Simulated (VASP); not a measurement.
NbH2 under changes of volume

One of the cells (8.076 Å³/atom); the others are scaled copies at fixed shape and fractional positions:

```
Nb H
1.0
     0.00000    2.29661    2.29661
     2.29661    0.00000    2.29661
     2.29661    2.29661    0.00000
Nb H
1 2
Direct
  0.00000 0.00000 0.00000
  0.75000 0.75000 0.75000
  0.25000 0.25000 0.25000
```

* Program: VASP 6.6.1
* Functional: PBE
* Potentials or basis: VASP PAW PBE potentials, release 64 (Nb_sv, H)
* Cutoff: 520 eV
* k mesh: 10 × 10 × 10
* Occupations: fermi-dirac, width 0.05 eV
* Spin: no spin polarisation

```csv
volume (Å³/atom),energy over the lowest point (meV/atom),pressure (GPa)
7.442,14.33,11.5
7.600,5.03,7.0
7.759,0.00,2.8
8.076,?,?
8.234,6.68,-7.2
8.392,15.01,-10.0
```

Q: What does the run at 8.076 Å³/atom give?

A: Energy over the lowest point 1.19 meV/atom; pressure -4.2 GPa.

Worked out: A Birch-Murnaghan fit of order 3 (a polynomial in V^(-2/3)) to the other rows has its minimum at 7.89 Å³/atom with B0 = V·E''(V) = 179 GPa and B' = 4.1. It gives 1.20 meV/atom at 8.076 Å³/atom, against the run's 1.19, and -dE/dV = -4.0 GPa, against -4.2.

Energies are extrapolated to zero smearing.

Time and hardware: 5 timed runs behind this (PBE equation of state; inputs of 3 atoms) took 21 to 33 s of wall time each (median 22 s), on one MPI rank of AMD EPYC 7R43 (Zen 3). Launch command: `mpirun -np 1 vasp_std > vasp.out`. The hosts were shared, so the times are rough.
